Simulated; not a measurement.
# CaCd: single points about a listed cell

Aim: see how energy, forces, stress and gap of CaCd answer to random distortions, further strains and shifts, swapped elements, distortions that keep the symmetry. Nothing is relaxed unless a step says so.

Program: an electronic-structure code. Level of theory: DFT PBE, scalar-relativistic, plane waves, PAW. These are calculated values, not measurements.


## (1) The system as given

It takes space group Pm-3m (No. 221, cubic). The conventional cell has a = 3.809 Å, b = 3.809 Å, c = 3.809 Å, α = 90.00°, β = 90.00°, γ = 90.00°. Ca (site symmetry m-3m) is surrounded by 8 Cd at 3.30 Å. Cd (site symmetry m-3m) has 8 Ca at 3.30 Å as nearest neighbours.

Coordinates:

```
Ca Cd
1.0
     3.80926    0.00000    0.00000
     0.00000    3.80926    0.00000
     0.00000    0.00000    3.80926
Ca Cd
1 1
Direct
  0.00000 0.00000 0.00000
  0.50000 0.50000 0.50000
```

The structure comes from the Materials Project (structure only).

## (2) One element swapped, cell strained: Ca → Sr, first probe

What differs from the listed cell: Sr takes all sites of Ca, and lengths are scaled by 1.036 as a first guess of the size; strain xx, yy, zz, yz, xz, xy = +4.8, +4.8, +4.8, +0.0, +0.0, +0.0 %.

The input, input.yaml:

```yaml
crystal:
  lattice:
    - [4.1325877539, 0.0, 0.0]
    - [0.0, 4.1325877539, 0.0]
    - [0.0, 0.0, 4.1325877539]
  atoms:
    - { symbol: Sr, position: [0.0, 0.0, 0.0] }
    - { symbol: Cd, position: [0.5, 0.5, 0.5] }
basis:
  ecutwfc: 420
kpoints:
  mp_grid: { grid: [4, 4, 4] }
hamiltonian:
  xc: pbe
scf:
  occupations: { method: gaussian, width: 0.1 }
output:
  forces: true
  stress: true
  eigenvalues: true
```

Run with:

```
dft run input.yaml --threads 1 --pin off --max-ram 1331MiB --backend cpu --events-out ev --progress --plain --runs-dir out
```

The log of the run, cut to the lines that bear on the results:

```text
Warning: RAYON_NUM_THREADS=1 ignored (pool sized by the plan → 1); use --threads N
[...]
Pseudopotentials: kind: paw
Pseudopotential: Sr, paw, valence charge 10, recommended cutoff 420 eV (normal), Sr.paw
Pseudopotential: Cd, paw, valence charge 20, recommended cutoff 420 eV (normal), Cd.paw
Functional definition: PBE
[...]
Crystal: 2 atoms, lattice volume = 70.577 Å³
Basis set: ecut = 420 eV, 1357 PW (Γ), exchange–correlation on 60×60×60 points (8 copies of the dense FFT grid, shifted against one another)
Bands: 19, of which v1, the nominal top of the filled ones, is band 15 counted from 1 (14 counted from 0)
Symmetry: 48 space group operations
Space group: Pm-3m (ITA 221), of the structure as read, at distance tolerance 4.1e-5 Å
k-points: 10 of 64
[...]
SCF iter   1: F=—  HF=-11799.269399 eV  |F-HF|=—  |Δ(HF+E_count)|=         —  Δρ=9.24e-4  dr2=8.66e-4  ethr=1.77e-3  ⟨swp⟩=5.8  Hψ=973  notcnv=0
[...]
SCF iter   6: F=-11799.271443 eV  HF=-11799.271443 eV  |F-HF|=4.86e-10  |Δ(HF+E_count)|=   3.79e-8  Δρ=1.47e-6  dr2=1.49e-9  ethr=2.35e-10  ⟨swp⟩=4.3  Hψ=866  notcnv=0
[...]
SCF converged after 6 iterations
Free energy (F): -11799.271443 eV
[...]
E sigma→0 (E₀):  -11799.268045 eV
Entropy (-TS):   -0.006796 eV (-3.398 meV/atom)
Fermi energy:    8.297424 eV
[...]
--- Forces (eV/Å), atoms counted from 1 ---
  atom   1  Sr    -0.00000000    -0.00000000     0.00000000
  atom   2  Cd     0.00000000     0.00000000     0.00000000
[...]
--- Stress (GPa, compression-positive) ---
       -0.656321       0.000000       0.000000
       -0.000000      -0.656321       0.000000
        0.000000       0.000000      -0.656321
  P = ⅓ Tr σ = -0.6563 GPa (-6.563 kbar)
--- Band table (eV; the first three rows and the last of 10) ---
  k-point 0: bands = ["-94.4168", "-55.4587", "-55.4587", "-55.4587", "-27.8164", "-9.7596", "-9.7596", "-9.7596", "-0.3451", "-0.3451", "-0.2346", "-0.2346", "-0.2346", "2.6734", "9.5212", "9.5212", "11.8797", "11.8797", "11.8797"]
[...]
```

Wall time 0.6 s (1 thread of an x86-64 CPU, shared host); peak memory 0.35 GiB.

## (3) One element swapped, cell strained: Ca → Sr

Changes to input.yaml since step 2:

```diff
@@ -11,3 +11,3 @@
 kpoints:
-  mp_grid: { grid: [4, 4, 4] }
+  mp_grid: { grid: [10, 10, 10] }
 hamiltonian:
```

Run with:

```
dft run input.yaml --threads 1 --pin off --max-ram 1331MiB --backend cpu --events-out ev --progress --plain --runs-dir out
```

The log of the run, cut to the lines that bear on the results:

```text
Warning: RAYON_NUM_THREADS=1 ignored (pool sized by the plan → 1); use --threads N
[...]
[... 4 set-up lines as earlier in the session ...]
[...]
Crystal: 2 atoms, lattice volume = 70.577 Å³
Basis set: ecut = 420 eV, 1357 PW (Γ), exchange–correlation on 60×60×60 points (8 copies of the dense FFT grid, shifted against one another)
Bands: 19, of which v1, the nominal top of the filled ones, is band 15 counted from 1 (14 counted from 0)
[... 2 set-up lines as earlier in the session ...]
k-points: 56 of 1000
[...]
SCF iter   1: F=—  HF=-11799.342507 eV  |F-HF|=—  |Δ(HF+E_count)|=         —  Δρ=6.75e-4  dr2=3.35e-4  ethr=1.77e-3  ⟨swp⟩=6.0  Hψ=5579  notcnv=0
[...]
SCF iter   6: F=-11799.344494 eV  HF=-11799.344494 eV  |F-HF|=1.21e-8  |Δ(HF+E_count)|=   5.77e-8  Δρ=4.36e-6  dr2=2.54e-8  ethr=3.33e-10  ⟨swp⟩=7.1  Hψ=5000  notcnv=0
[...]
SCF converged after 6 iterations
Free energy (F): -11799.344494 eV
[...]
E sigma→0 (E₀):  -11799.341499 eV
Entropy (-TS):   -0.005990 eV (-2.995 meV/atom)
Fermi energy:    8.180826 eV
[...]
--- Forces (eV/Å), atoms counted from 1 ---
  atom   1  Sr    -0.00000000     0.00000000    -0.00000000
  atom   2  Cd     0.00000000    -0.00000000    -0.00000000
[...]
--- Stress (GPa, compression-positive) ---
       -0.953685       0.000000       0.000000
        0.000000      -0.953685       0.000000
        0.000000       0.000000      -0.953685
  P = ⅓ Tr σ = -0.9537 GPa (-9.537 kbar)
--- Band table (eV; the first three rows and the last of 56) ---
  k-point 0: bands = ["-94.4320", "-55.4744", "-55.4744", "-55.4744", "-27.8071", "-9.7505", "-9.7505", "-9.7505", "-0.3609", "-0.3609", "-0.2505", "-0.2505", "-0.2505", "2.6691", "9.5283", "9.5283", "11.8749", "11.8749", "11.8749"]
[...]
```

Wall time 1.7 s (1 thread of an x86-64 CPU, shared host); peak memory 0.41 GiB.

## (4) A change within the space group

What differs from the listed cell: strain xx, yy, zz, yz, xz, xy = -1.4, -1.4, -1.4, +0.0, +0.0, +0.0 %.

The input, input.yaml:

```yaml
crystal:
  lattice:
    - [3.7565401473, 0.0, 0.0]
    - [0.0, 3.7565401473, 0.0]
    - [0.0, 0.0, 3.7565401473]
  atoms:
    - { symbol: Ca, position: [0.0, 0.0, 0.0] }
    - { symbol: Cd, position: [0.5, 0.5, 0.5] }
basis:
  ecutwfc: 420
kpoints:
  mp_grid: { grid: [12, 12, 12] }
hamiltonian:
  xc: pbe
scf:
  occupations: { method: gaussian, width: 0.1 }
output:
  forces: true
  stress: true
  eigenvalues: true
  populations: true
```

Run with:

```
dft run input.yaml --threads 1 --pin off --max-ram 1331MiB --backend cpu --events-out ev --progress --plain --runs-dir out
```

The log of the run, cut to the lines that bear on the results:

```text
Warning: RAYON_NUM_THREADS=1 ignored (pool sized by the plan → 1); use --threads N
[...]
[... 1 set-up line as earlier in the session ...]
Pseudopotential: Ca, paw, valence charge 10, recommended cutoff 420 eV (normal), Ca.paw
[... 2 set-up lines as earlier in the session ...]
[...]
Crystal: 2 atoms, lattice volume = 53.011 Å³
Basis set: ecut = 420 eV, 1021 PW (Γ), exchange–correlation on 54×54×54 points (8 copies of the dense FFT grid, shifted against one another)
Bands: 19, of which v1, the nominal top of the filled ones, is band 15 counted from 1 (14 counted from 0)
[... 1 set-up line as earlier in the session ...]
Space group: Pm-3m (ITA 221), of the structure as read, at distance tolerance 3.8e-5 Å
k-points: 84 of 1728
[...]
SCF iter   1: F=—  HF=-10072.013179 eV  |F-HF|=—  |Δ(HF+E_count)|=         —  Δρ=1.01e-3  dr2=7.27e-4  ethr=1.77e-3  ⟨swp⟩=6.0  Hψ=8040  notcnv=0
[...]
SCF converged after 6 iterations
Free energy (F): -10072.013376 eV
[...]
E sigma→0 (E₀):  -10072.009892 eV
Entropy (-TS):   -0.006968 eV (-3.484 meV/atom)
Fermi energy:    10.006696 eV
[...]
--- Forces (eV/Å), atoms counted from 1 ---
  atom   1  Ca     0.00000000     0.00000000     0.00000000
  atom   2  Cd     0.00000000    -0.00000000     0.00000000
[...]
--- Stress (GPa, compression-positive) ---
        2.635295       0.000000       0.000000
        0.000000       2.635295       0.000000
        0.000000       0.000000       2.635295
  P = ⅓ Tr σ = 2.6353 GPa (26.353 kbar)
--- Band table (eV; the first three rows and the last of 84) ---
  k-point 0: bands = ["-92.7155", "-53.7531", "-53.7531", "-53.7531", "-31.2504", "-12.2269", "-12.2269", "-12.2269", "1.2364", "1.2364", "1.4964", "1.4964", "1.4964", "3.6012", "11.5251", "11.5251", "14.3972", "14.3972", "14.3972"]
[...]
--- Löwdin populations: 2 sites ---
  site symbol       q [e]
     0     Ca      9.2271
     1     Cd     19.6007
  spilling = 0.039074 (of n_electrons = 30.000000)
```

Run time: 2.4 s. Hardware: 1 thread of an x86-64 CPU, shared host; peak memory 0.4 GiB.

Site by site:

| atom | Löwdin electrons |
| --- | --- |
| Ca1 | 9.23 |
| Cd2 | 19.60 |

The Löwdin counts miss 1.17 of the 30 electrons, which the atomic orbitals do not span, so they are no charges.

## (5) Changed: xc_grid 4

Changes to input.yaml since step 4:

```diff
@@ -10,2 +10,3 @@
   ecutwfc: 420
+  xc_grid: 4
 kpoints:
@@ -18,4 +19,3 @@
   forces: true
+  eigenvalues: true
   stress: true
-  eigenvalues: true
-  populations: true
```

Run with:

```
dft run input.yaml --threads 1 --pin off --max-ram 1331MiB --backend cpu --events-out ev --progress --plain --runs-dir out
```

The log of the run, cut to the lines that bear on the results:

```text
Warning: RAYON_NUM_THREADS=1 ignored (pool sized by the plan → 1); use --threads N
[...]
[... 4 set-up lines as earlier in the session ...]
[...]
Crystal: 2 atoms, lattice volume = 53.011 Å³
Basis set: ecut = 420 eV, 1021 PW (Γ), exchange–correlation on 108×108×108 points (64 copies of the dense FFT grid, shifted against one another)
Bands: 19, of which v1, the nominal top of the filled ones, is band 15 counted from 1 (14 counted from 0)
[... 2 set-up lines as earlier in the session ...]
k-points: 84 of 1728
[...]
SCF iter   1: F=—  HF=-10072.013162 eV  |F-HF|=—  |Δ(HF+E_count)|=         —  Δρ=1.01e-3  dr2=7.27e-4  ethr=1.77e-3  ⟨swp⟩=6.0  Hψ=8040  notcnv=0
[...]
SCF iter   6: F=-10072.013377 eV  HF=-10072.013377 eV  |F-HF|=1.91e-8  |Δ(HF+E_count)|=   2.20e-7  Δρ=5.91e-6  dr2=3.34e-8  ethr=3.33e-10  ⟨swp⟩=3.0  Hψ=5713  notcnv=0
[...]
SCF converged after 6 iterations
Free energy (F): -10072.013377 eV
[...]
E sigma→0 (E₀):  -10072.009893 eV
Entropy (-TS):   -0.006968 eV (-3.484 meV/atom)
Fermi energy:    10.006695 eV
[...]
--- Forces (eV/Å), atoms counted from 1 ---
  atom   1  Ca     0.00000000     0.00000000     0.00000000
  atom   2  Cd    -0.00000000     0.00000000     0.00000000
[...]
--- Stress (GPa, compression-positive) ---
        2.635283       0.000000       0.000000
        0.000000       2.635283       0.000000
        0.000000       0.000000       2.635283
  P = ⅓ Tr σ = 2.6353 GPa (26.353 kbar)
--- Band table (eV; the first three rows and the last of 84) ---
  k-point 0: bands = ["-92.7155", "-53.7531", "-53.7531", "-53.7531", "-31.2504", "-12.2269", "-12.2269", "-12.2269", "1.2364", "1.2364", "1.4964", "1.4964", "1.4964", "3.6012", "11.5251", "11.5251", "14.3972", "14.3972", "14.3972"]
[...]
```

Run time: 2.2 s. Hardware: 1 thread of an x86-64 CPU, shared host; peak memory 0.45 GiB.

| run | ending | energy change | pressure (GPa) | gap (eV) | force (eV/Å) | cycles | time |
| --- | --- | --- | --- | --- | --- | --- | --- |
| step 4 | converged | 0 | 2.6 | 0.00 | 0.00 | 6 | 2.4 s |
| variant | converged | 0.0 meV/atom | 2.6 | 0.00 | 0.00 | 6 | 2.2 s |

Changing the numerical grids hardly moves the energy: 0.0 meV/atom.

## (6) Random moves and strain, cell strained

The change: strain xx, yy, zz, yz, xz, xy = -0.2, -0.6, -0.9, -0.5, -0.4, -0.4 %; atoms moved by 0.15 Å root mean square, at most 0.15 Å.

The input, input.yaml:

```yaml
crystal:
  lattice:
    - [3.8015656042, -0.0145132818, -0.0141323558]
    - [-0.0145132818, 3.7853381553, -0.0190463016]
    - [-0.0141323558, -0.0190463016, 3.7741770225]
  atoms:
    - { symbol: Ca, position: [0.0168772924, 0.0018560034, -0.0355292075] }
    - { symbol: Cd, position: [0.4831227076, 0.4981439966, 0.5355292075] }
basis:
  ecutwfc: 420
kpoints:
  mp_grid: { grid: [10, 10, 10] }
hamiltonian:
  xc: pbe
scf:
  occupations: { method: gaussian, width: 0.1 }
output:
  forces: true
  stress: true
  eigenvalues: true
```

Run with:

```
dft run input.yaml --threads 1 --pin off --max-ram 1331MiB --backend cpu --events-out ev --progress --plain --runs-dir out
```

The log of the run, cut to the lines that bear on the results:

```text
Warning: RAYON_NUM_THREADS=1 ignored (pool sized by the plan → 1); use --threads N
[...]
[... 4 set-up lines as earlier in the session ...]
[...]
Crystal: 2 atoms, lattice volume = 54.308 Å³
Basis set: ecut = 420 eV, 1037 PW (Γ), exchange–correlation on 54×54×54 points (8 copies of the dense FFT grid, shifted against one another)
Bands: 19, of which v1, the nominal top of the filled ones, is band 15 counted from 1 (14 counted from 0)
Symmetry: 1 space group operations
Space group: P1 (ITA 1), of the structure as read, at distance tolerance 3.8e-5 Å
k-points: 504 of 1000 (time reversal used)
[...]
SCF iter   1: F=—  HF=-10071.923887 eV  |F-HF|=—  |Δ(HF+E_count)|=         —  Δρ=8.88e-4  dr2=5.69e-4  ethr=1.77e-3  ⟨swp⟩=6.0  Hψ=48657  notcnv=0
[...]
SCF iter   6: F=-10071.924141 eV  HF=-10071.924141 eV  |F-HF|=1.60e-8  |Δ(HF+E_count)|=   2.48e-7  Δρ=6.69e-6  dr2=3.92e-8  ethr=3.33e-10  ⟨swp⟩=3.4  Hψ=38602  notcnv=0
[...]
SCF converged after 6 iterations
Free energy (F): -10071.924141 eV
[...]
E sigma→0 (E₀):  -10071.920894 eV
Entropy (-TS):   -0.006495 eV (-3.248 meV/atom)
Fermi energy:    9.612559 eV
[...]
--- Forces (eV/Å), atoms counted from 1 ---
  atom   1  Ca    -0.34573329    -0.02648264     0.67309968
  atom   2  Cd     0.34572973     0.02649060    -0.67308010
[...]
--- Stress (GPa, compression-positive) ---
        2.614082       0.317898      -0.483813
        0.317898       2.898318       0.243471
       -0.483813       0.243471       2.083407
  P = ⅓ Tr σ = 2.5319 GPa (25.319 kbar)
--- Band table (eV; the first three rows and the last of 504) ---
  k-point 0: bands = ["-93.0305", "-54.0732", "-54.0708", "-54.0617", "-31.5951", "-12.5802", "-12.5755", "-12.5713", "0.9266", "0.9422", "1.1595", "1.1806", "1.1914", "3.3922", "11.0620", "11.1924", "13.7832", "13.8027", "13.9968"]
[...]
```

It took 18 s on 1 thread of an x86-64 CPU, shared host; peak memory 0.78 GiB.

Sizes of the forces (eV/Å): Ca1 0.76, Cd2 0.76.

## (7) A distortion of lower symmetry

What differs from the listed cell: strain xx, yy, zz, yz, xz, xy = -7.3, -2.0, -0.5, +0.5, +0.0, +0.0 %; atoms moved by 0.10 Å root mean square, at most 0.10 Å.

The input, input.yaml:

```yaml
crystal:
  lattice:
    - [3.5322128077, 0.0, 0.0]
    - [0.0, 3.7318561405, 0.0182463569]
    - [0.0, 0.0182463569, 3.789680712]
  atoms:
    - { symbol: Ca, position: [0.0, -0.0259341305, -0.004071696] }
    - { symbol: Cd, position: [0.5, 0.5259341305, 0.504071696] }
basis:
  ecutwfc: 420
kpoints:
  mp_grid: { grid: [10, 10, 10] }
hamiltonian:
  xc: pbe
scf:
  occupations: { method: gaussian, width: 0.1 }
output:
  forces: true
  stress: true
  eigenvalues: true
  populations: true
```

Run with:

```
dft run input.yaml --threads 1 --pin off --max-ram 1331MiB --backend cpu --events-out ev --progress --plain --runs-dir out
```

The log of the run, cut to the lines that bear on the results:

```text
Warning: RAYON_NUM_THREADS=1 ignored (pool sized by the plan → 1); use --threads N
[...]
[... 4 set-up lines as earlier in the session ...]
[...]
Crystal: 2 atoms, lattice volume = 49.953 Å³
Basis set: ecut = 420 eV, 985 PW (Γ), exchange–correlation on 48×50×54 points (8 copies of the dense FFT grid, shifted against one another)
Bands: 19, of which v1, the nominal top of the filled ones, is band 15 counted from 1 (14 counted from 0)
Symmetry: 2 space group operations
Space group: Pm (ITA 6), of the structure as read, at distance tolerance 3.7e-5 Å
k-points: 312 of 1000 (time reversal used)
[...]
SCF converged after 6 iterations
Free energy (F): -10071.867164 eV
[...]
E sigma→0 (E₀):  -10071.864673 eV
Entropy (-TS):   -0.004982 eV (-2.491 meV/atom)
Fermi energy:    10.720000 eV
[...]
--- Forces (eV/Å), atoms counted from 1 ---
  atom   1  Ca     0.00000000     0.63232435     0.08934755
  atom   2  Cd     0.00000000    -0.63230409    -0.08934584
[...]
--- Stress (GPa, compression-positive) ---
        7.341596       0.000000       0.000000
        0.000000       5.115395      -0.256838
        0.000000      -0.256838       5.533737
  P = ⅓ Tr σ = 5.9969 GPa (59.969 kbar)
--- Band table (eV; the first three rows and the last of 312) ---
  k-point 0: bands = ["-92.0401", "-53.0833", "-53.0759", "-53.0702", "-30.3363", "-11.3282", "-11.3208", "-11.2965", "1.8389", "1.8841", "2.1430", "2.1818", "2.2076", "4.1481", "12.1753", "12.2704", "14.7884", "15.2808", "15.3922"]
[...]
--- Löwdin populations: 2 sites ---
  site symbol       q [e]
     0     Ca      9.2243
     1     Cd     19.5981
  spilling = 0.039255 (of n_electrons = 30.000000)
```

It took 13 s on 1 thread of an x86-64 CPU, shared host; peak memory 0.59 GiB.

Site by site:

| atom | Löwdin electrons |
| --- | --- |
| Ca1 | 9.22 |
| Cd2 | 19.60 |

The Löwdin counts miss 1.18 of the 30 electrons, which the atomic orbitals do not span, so they are no charges.

## (8) Changed: xc lda, dr2_threshold 1.0e-11, ecutwfc left out

Changes to input.yaml since step 7:

```diff
@@ -8,4 +8,2 @@
     - { symbol: Cd, position: [0.5, 0.5259341305, 0.504071696] }
-basis:
-  ecutwfc: 420
 kpoints:
@@ -13,9 +11,9 @@
 hamiltonian:
-  xc: pbe
+  xc: lda
 scf:
   occupations: { method: gaussian, width: 0.1 }
+  convergence: { dr2_threshold: 1.0e-11 }
 output:
   forces: true
+  eigenvalues: true
   stress: true
-  eigenvalues: true
-  populations: true
```

Run with:

```
dft run input.yaml --threads 1 --pin off --max-ram 1331MiB --backend cpu --events-out ev --progress --plain --runs-dir out
```

The log of the run, cut to the lines that bear on the results:

```text
Warning: RAYON_NUM_THREADS=1 ignored (pool sized by the plan → 1); use --threads N
[...]
[... 3 set-up lines as earlier in the session ...]
Functional definition: SPW92
[...]
Crystal: 2 atoms, lattice volume = 49.953 Å³
Basis set: ecut = 420 eV, 985 PW (Γ)
Bands: 19, of which v1, the nominal top of the filled ones, is band 15 counted from 1 (14 counted from 0)
[... 2 set-up lines as earlier in the session ...]
k-points: 312 of 1000 (time reversal used)
[...]
SCF iter   1: F=—  HF=-9891.233141 eV  |F-HF|=—  |Δ(HF+E_count)|=         —  Δρ=7.69e-3  dr2=2.12e-2  ethr=1.77e-3  ⟨swp⟩=6.0  Hψ=30381  notcnv=0
[...]
SCF iter   9: F=-9891.225625 eV  HF=-9891.225625 eV  |F-HF|=3.64e-12  |Δ(HF+E_count)|=  2.55e-11  Δρ=1.22e-7  dr2=9.51e-12  ethr=1.00e-12  ⟨swp⟩=5.5  Hψ=25276  notcnv=0
[...]
SCF converged after 9 iterations
Free energy (F): -9891.225625 eV
[...]
E sigma→0 (E₀):  -9891.223094 eV
Entropy (-TS):   -0.005062 eV (-2.531 meV/atom)
Fermi energy:    10.377857 eV
[...]
--- Forces (eV/Å), atoms counted from 1 ---
  atom   1  Ca     0.00000000     0.54051558     0.07510142
  atom   2  Cd     0.00000000    -0.54051410    -0.07510241
[...]
--- Stress (GPa, compression-positive) ---
        2.357437       0.000000       0.000000
        0.000000       0.269928      -0.231275
        0.000000      -0.231275       0.522160
  P = ⅓ Tr σ = 1.0498 GPa (10.498 kbar)
--- Band table (eV; the first three rows and the last of 312) ---
  k-point 0: bands = ["-92.1177", "-53.2416", "-53.2340", "-53.2278", "-30.2620", "-11.4923", "-11.4846", "-11.4580", "1.5488", "1.5945", "1.8535", "1.8932", "1.9195", "3.7825", "11.8119", "11.8996", "14.3984", "14.8836", "14.9973"]
[...]
```

Run time: 12 s. Hardware: 1 thread of an x86-64 CPU, shared host; peak memory 0.6 GiB.

| run | ending | energy change | pressure (GPa) | gap (eV) | force (eV/Å) | cycles | time |
| --- | --- | --- | --- | --- | --- | --- | --- |
| step 7 | converged | - | 6.0 | 0.00 | 0.64 | 6 | 13 s |
| variant | converged | not comparable | 1.0 | 0.00 | 0.55 | 9 | 12 s |

Total energies don't compare across a change of functional; the pressure goes from 6.0 to 1.0 GPa and the largest force goes from 0.64 to 0.55 eV/Å. At this fixed cell a lower pressure means that this functional prefers a smaller volume than the reference.

## (9) Summary of results

```
step                                         case  energy (meV/atom)  pressure (GPa)  largest force (eV/Å)  gap on the mesh (eV)
   3  one element swapped, cell strained: Ca → Sr                n/a            -1.0                  0.00                  0.00
   4              a change within the space group               +0.0             2.6                  0.00                  0.00
   6       random moves and strain, cell strained             +44.5*             2.5                  0.76                  0.00
   7               a distortion of lower symmetry             +72.6*             6.0                  0.64                  0.00
```

Energies are counted from step 4, with the smearing taken to zero; a star marks another k mesh, which can shift energies by itself, so starred rows don't rank against the others. Other atoms or functionals have another zero of energy (n/a). A gap of 0.00 means none on the mesh at this level.

**Reading.** Among the distorted cells of the listed formula and level the largest force, 0.76 eV/Å, comes in step 6, shared by 2 atoms. The distorted cells of the listed formula and level show no gap on the mesh.
